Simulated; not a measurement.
Input and command of a plane-wave DFT calculation:

```yaml
crystal:
  lattice:
    - [2.9980982045, 0.0, 0.0]
    - [0.0, 5.8248247352, 0.0]
    - [0.0, 0.0, 28.0111069969]
  atoms:
    - { symbol: Ge, position: [0.0, 0.169285081, 0.3034510561] }
    - { symbol: Pt, position: [0.5, 0.5, 0.3320405194] }
    - { symbol: Ge, position: [0.0, 0.830714919, 0.3606299828] }
    - { symbol: Ge, position: [0.5, 0.330714919, 0.4154240431] }
    - { symbol: Pt, position: [0.0, 0.0, 0.4440135065] }
    - { symbol: Ge, position: [0.5, 0.669285081, 0.4726029698] }
    - { symbol: Ge, position: [0.0, 0.169285081, 0.5273970302] }
    - { symbol: Pt, position: [0.5, 0.5, 0.5559864935] }
    - { symbol: Ge, position: [0.0, 0.830714919, 0.5845759569] }
    - { symbol: Ge, position: [0.5, 0.330714919, 0.6393700172] }
    - { symbol: Pt, position: [0.0, 0.0, 0.6679594806] }
    - { symbol: Ge, position: [0.5, 0.669285081, 0.6965489439] }
basis:
  ecutwfc: 420
kpoints:
  mp_grid: { grid: [10, 5, 1] }
hamiltonian:
  xc: pbe
scf:
  occupations: { method: gaussian, width: 0.1 }
output:
  forces: true
  eigenvalues: true
  write_density: true
  write_potential: true
  elf: true
  volumetric_format: npy
relax:
  adjacent_minimum: "off"
  f_tol: 0.03
  max_steps: 70
  constraints: [{ sites: [0, 1, 2, 3, 4, 5] }]
efield:
  axis: 3
  dipole_correction: true
  ramp_width: 0.04
```

```bash
dft run input.yaml --threads 2 --pin off --max-ram 5120MiB --backend cpu --events-out ev --progress --plain --runs-dir out
```

Processor: Arm Neoverse V2, 2 threads, on a host shared with other jobs.

Problem. How long does it run, and how much memory does it take?

Solution. About 4.8 min on 2 threads of Arm Neoverse V2, with other jobs on the host, peak memory 1.3 GiB. It solves 111 bands at 18 k points (the mesh reduced by symmetry) with about 9413 plane waves, in 20 SCF iterations over 4 ionic steps.
